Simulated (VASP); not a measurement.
Zn15CuO16 (a cell with a defect):

```
CELL_PARAMETERS angstrom
6.49880 0.00000 0.00000
-3.24940 5.62813 0.00000
0.00000 0.00000 10.40760
ATOMIC_POSITIONS crystal
Cu 0.16667 0.33333 0.00000
Zn 0.16667 0.33333 0.50000
Zn 0.16667 0.83333 0.00000
Zn 0.16667 0.83333 0.50000
Zn 0.66667 0.33333 0.00000
Zn 0.66667 0.33333 0.50000
Zn 0.66667 0.83333 0.00000
Zn 0.66667 0.83333 0.50000
Zn 0.33333 0.16667 0.25000
Zn 0.33333 0.16667 0.75000
Zn 0.33333 0.66667 0.25000
Zn 0.33333 0.66667 0.75000
Zn 0.83333 0.16667 0.25000
Zn 0.83333 0.16667 0.75000
Zn 0.83333 0.66667 0.25000
Zn 0.83333 0.66667 0.75000
O 0.16667 0.33333 0.19105
O 0.16667 0.33333 0.69105
O 0.16667 0.83333 0.19105
O 0.16667 0.83333 0.69105
O 0.66667 0.33333 0.19105
O 0.66667 0.33333 0.69105
O 0.66667 0.83333 0.19105
O 0.66667 0.83333 0.69105
O 0.33333 0.16667 0.44105
O 0.33333 0.16667 0.94105
O 0.33333 0.66667 0.44105
O 0.33333 0.66667 0.94105
O 0.83333 0.16667 0.44105
O 0.83333 0.16667 0.94105
O 0.83333 0.66667 0.44105
O 0.83333 0.66667 0.94105
```

Base run:

| Property | Result |
| --- | --- |
| Program | VASP 6.6.1 |
| Functional | PBEsol |
| Potentials or basis | VASP PAW PBE potentials, release 64 (Cu, Zn, O) |
| Cutoff | 450 eV |
| k mesh | 3 × 3 × 2 |
| Occupations | gaussian, width 0.03 eV |
| Spin | collinear spin, ferromagnetic start |
| Hubbard terms | Cu d U = 5 eV |

Its results: band gap on the k mesh 0.65 eV, direct; net moment 1.00 μB per cell; site moments Cu +0.72; Zn -0.00, +0.00, +0.01; O +0.02, +0.00, +0.03, +0.07, +0.08 μB; largest force 0.551 eV/Å.

Q: The run is repeated on the same cell with these changes: further incar settings from LREAL = Auto; ALGO = All; EDIFF = 1e-05; NBANDS = 170; ISYM = 0 to LREAL = Auto; ALGO = Normal; EDIFF = 1e-05; NBANDS = 170. What comes out?

A: Band gap on the k mesh none (metal or under the smearing width); net moment -1.00 μB per cell; site moments Cu -0.53; Zn -0.00, -0.01; O -0.04, -0.00, -0.11, +0.00, -0.01 μB; largest force 0.198 eV/Å.

Caveats: some runs use coarse meshes; the PAW data sets were made with another functional, which shifts forces and pressure a little.

A k mesh can miss the band edges.

Time and hardware: of two timed runs behind this (PBEsol+U single point; inputs of 32 atoms), the shorter needed 9.7 min of wall time and the longer 14 min, on 4 MPI ranks of Intel Xeon Platinum 8488C (Sapphire Rapids). Launch command: `mpirun -np 4 vasp_std > vasp.out`. The hosts were shared, so the times are rough.
